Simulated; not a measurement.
## AlFe3C: convergence with smearing width

Input of the first run (smearing width 0.3 eV); the others differ in this setting and in those tied to it:

Contents of input.yaml:

```yaml
crystal:
  lattice:
    - [3.78977536, 0.0, 0.0]
    - [0.0, 3.78977536, 0.0]
    - [0.0, 0.0, 3.78977536]
  atoms:
    - { symbol: Fe, position: [0.5, 0.0, 0.5], spin: 3.0 }
    - { symbol: Fe, position: [0.5, 0.5, 0.0], spin: 3.0 }
    - { symbol: Fe, position: [0.0, 0.5, 0.5], spin: 3.0 }
    - { symbol: Al, position: [0.0, 0.0, 0.0] }
    - { symbol: C, position: [0.5, 0.5, 0.5] }
hamiltonian:
  xc: r2scan
  pseudopotentials: { kind: paw }
magnetization:
  spin_polarized: true
kpoints:
  mp_grid: { grid: [6, 6, 6] }
scf:
  occupations: { method: fermi_dirac, width: 0.3 }
output:
  forces: true
  stress: true
  eigenvalues: true
```

Potentials or basis: built-in PAW.

Command:

```bash
$ dft run input.yaml --threads 2 --pin off --max-ram 5632MiB --backend cpu --events-out ev --progress --plain --runs-dir out
```

The cell comes from a database or a generator and needn't be the stable form of this composition.

Hardware: 2 threads of Arm Neoverse V2, on a shared host.

| smearing width | energy less the tightest run, at zero smearing (meV/atom) | pressure (GPa) | absolute moment (μB) | SCF cycles | CPU time (s) | peak memory (GiB) |
| --- | --- | --- | --- | --- | --- | --- |
| 0.3 eV | 1.53 | 0.85 | 6.80 | 18 | 25 | 0.52 |
| 0.2 eV | 0.26 | 0.38 | 6.92 | 18 | 25 | 0.51 |
| 0.15 eV | 0.36 | -0.04 | 6.93 | 18 | 24 | 0.51 |
| 0.1 eV | 0.27 | -0.67 | 6.89 | 18 | 24 | 0.51 |
| 0.05 eV | -0.01 | -1.26 | 6.85 | 19 | 24 | 0.51 |
| 0.025 eV | -0.01 | -1.37 | 6.85 | 19 | 25 | 0.51 |
| 0.01 eV | -0.03 | -1.35 | 6.87 | 21 | 27 | 0.51 |
| 0.005 eV | 0.00 | -1.24 | 6.88 | 35 | 130 | 0.87 |

Against the tightest run, the energy stays within 1 meV/atom from 0.2 eV on; the absolute moment stays within 0.02 μB from 0.01 eV on. Not settled before the last step: the pressure (to 0.1 GPa). Narrower smearing needs a denser k mesh, so at a fixed mesh the narrowest width isn't the most accurate. The tightest run that finished is the yardstick and may itself not be fully converged.

Caveat, for the tightest run too: the magnetic or orbital state may not be the lowest; the PAW data sets come from PBE, with cores solved anew for the run's functional, which leaves a small shift of forces and pressure.
